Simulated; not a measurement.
## Ga2O3 in 7 trial structures

Ga2O3 was placed in 7 structures, taken from a database of computed structures, borrowed from other compounds or built from prototypes, and relaxed with PBEsol and then r2SCAN+rVV10 in a plane-wave code, symmetry kept. Energies are static, from a final single point; gaps are the least over its mesh and special points. Computed values for non-magnetic cells; some structures come from databases, others from prototypes and may be hypothetical.

```json
{"start": "database cell R-3c (10 atoms)", "ends in": "R-3c", "volume (Å³/atom)": "9.58", "energy, r2SCAN+rVV10 (meV/atom)": "7", "gap, r2SCAN+rVV10 (eV)": "3.61", "shaken (PBEsol)": "not tested"}
{"start": "Sb2Te3 type (No. 166)", "ends in": "R-3m", "volume (Å³/atom)": "10.57", "energy, r2SCAN+rVV10 (meV/atom)": "188", "gap, r2SCAN+rVV10 (eV)": "3.14", "shaken (PBEsol)": "falls 7 meV"}
{"start": "La2O3 type (No. 164)", "ends in": "P-3m1", "volume (Å³/atom)": "10.29", "energy, r2SCAN+rVV10 (meV/atom)": "178", "gap, r2SCAN+rVV10 (eV)": "2.98", "shaken (PBEsol)": "falls 6 meV"}
{"start": "K2Ga3 type (No. 139)", "ends in": "I4/mmm", "volume (Å³/atom)": "16.65", "energy, r2SCAN+rVV10 (meV/atom)": "2052", "gap, r2SCAN+rVV10 (eV)": "metal", "shaken (PBEsol)": "not tested"}
{"start": "database cell C2/m (10 atoms)", "ends in": "C2/m", "volume (Å³/atom)": "10.42", "energy, r2SCAN+rVV10 (meV/atom)": "0", "gap, r2SCAN+rVV10 (eV)": "3.05", "shaken (PBEsol)": "not tested"}
{"start": "corundum", "ends in": "R-3c", "volume (Å³/atom)": "9.58", "energy, r2SCAN+rVV10 (meV/atom)": "7", "gap, r2SCAN+rVV10 (eV)": "3.61", "shaken (PBEsol)": "returns (20 atoms)"}
{"start": "A-La2O3 type", "ends in": "P-3m1", "volume (Å³/atom)": "10.29", "energy, r2SCAN+rVV10 (meV/atom)": "178", "gap, r2SCAN+rVV10 (eV)": "2.98", "shaken (PBEsol)": "distorts, same energy"}
```
Energies count from the lowest cell; the last column tells what a randomly displaced small cell does when relaxed without symmetry, which tests only the distortions that fit it.

The two lowest cells, from database cell C2/m (10 atoms) and corundum, differ by 7 meV an atom, too little for a functional to decide. Other structures, not tried here, could lie lower.

The start from database cell R-3c (10 atoms) relaxes into the same structure as corundum. The start from La2O3 type (No. 164) relaxes into the same structure as A-La2O3 type. The falls are PBEsol's, in meV an atom on the shaken cell's own mesh; a cell that falls isn't a minimum, and its place in the table may change once it distorts.

The cells in order of energy (the first three):
- database cell C2/m (10 atoms): C2/m, 10.42 Å³ an atom. Ga is surrounded by 6 O at 1.93–2.07 Å; Ga is surrounded by 4 O at 1.83–1.86 Å; O is surrounded by 3 Ga at 1.84–1.93 Å; O is surrounded by 4 Ga at 1.86–2.07 Å; O is surrounded by 3 Ga at 1.83–1.94 Å.
- corundum: R-3c, 9.58 Å³ an atom. Ga is surrounded by 6 O at 1.92–2.07 Å; O is surrounded by 4 Ga at 1.92–2.07 Å.
- A-La2O3 type: P-3m1, 10.29 Å³ an atom. Ga has 6 O at 1.87–2.22 Å; O has 6 Ga at 2.22 Å; O has 3 Ga at 1.87 Å.

The lowest symmetric cell:
```xyz
10
Lattice="6.1021 -1.5163 -0.0046 6.1021 1.5163 -0.0046 -1.3797 0.0000 5.6308" Properties=species:S:1:pos:R:3 pbc="T T T"
Ga    3.2169    0.0000    3.8578
Ga    7.6075    0.0000    1.7638
Ga   10.8118    0.0000    1.1450
Ga    0.0126    0.0000    4.4766
O     5.1196    0.0000    4.1878
O     5.7048    0.0000    1.4339
O     9.4894    0.0000    2.4561
O     1.3350    0.0000    3.1656
O     1.8697    0.0000    0.6135
O     8.9547    0.0000    5.0081
```

Wall times: r2SCAN+rVV10 single point (7 runs, 5 to 10 atoms), 7.7 to 38 s each on 2 to 4 threads; PBEsol relaxation (11 runs, 5 to 20 atoms), 9.8 s to 10 min each on 2 to 4 threads, plus one NVIDIA H100 GPU for 2 of the runs; r2SCAN+rVV10 relaxation (7 runs, 5 to 10 atoms), 31 to 86 s each on 2 to 4 threads. They ran on 2 to 4 threads of various AMD EPYC, Arm Neoverse and Intel Xeon processors, plus one NVIDIA H100 GPU for 2 of the runs. Launch command of the longest: `dft run input.yaml --threads 2 --pin off --max-ram 2211MiB --backend cpu --events-out ev --progress --plain --runs-dir out`. This isn't a like-for-like benchmark. The hosts were shared with other jobs. The program was a development build.
